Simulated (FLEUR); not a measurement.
# TiSi: single point with PBEsol

TiSi:

```
CELL_PARAMETERS angstrom
3.79895 0.00000 0.00000
0.00000 1.80670 2.13948
0.00000 -1.80670 2.13948
ATOMIC_POSITIONS crystal
Ti 0.00000 0.04484 0.04484
Si 0.50000 0.55666 0.55666
```

The cell comes from a database or a generator and needn't be the stable form of this composition.

```
Program             : FLEUR MaX-R8.1 (later development tree)
Task                : single point
Functional          : PBEsol
Potentials or basis : all-electron
Basis               : FLAPW
Kmax                : 4.69 1/bohr
k mesh              : 7 × 10 × 10
Occupations         : fermi-dirac, width 0.05 eV
Spin                : no spin polarisation
```

```yaml
Largest_force: 0.042 eV/Å
Band_gap_on_the_k_mesh: none (metal or under the smearing width)
Valence_electrons_inside_the_program's_atomic_spheres: Ti 10.41; Si 9.96 (radii Ti 2.36, Si 2.09 bohr)
```

Forces on the atoms (eV/Å):
```
Ti   0.000  0.000  0.042
Si   0.000  0.000 -0.042
```

Levels at points of the mesh, in eV from the Fermi level:
```csv
k point,band 9,band 10,band 11,band 12,band 13,band 14,band 15,band 16
"(0.00, 0.00, 0.00)",-11.61,-2.34,-1.55,-1.02,1.68,2.39,2.86,5.19
"(0.00, 0.00, 0.50)",-7.53,-6.23,-2.76,-0.82,1.75,2.34,4.29,4.87
"(0.00, 0.50, 0.50)",-5.79,-3.75,-1.30,-1.24,-0.81,-0.21,2.98,3.21
```

Core levels (eV from the Fermi level):
| atom | levels |
| --- | --- |
| 1 Ti | 1s1/2 -4856.0, 2s1/2 -530.1, 2p1/2 -441.6, 2p3/2 -435.9 |
| 2 Si | 1s1/2 -1776.7 |

Run time: 3.5 min on 1 thread of AMD EPYC 9R45 96-Core Processor (Zen 5) (shared host), peak memory 0.11 GiB.
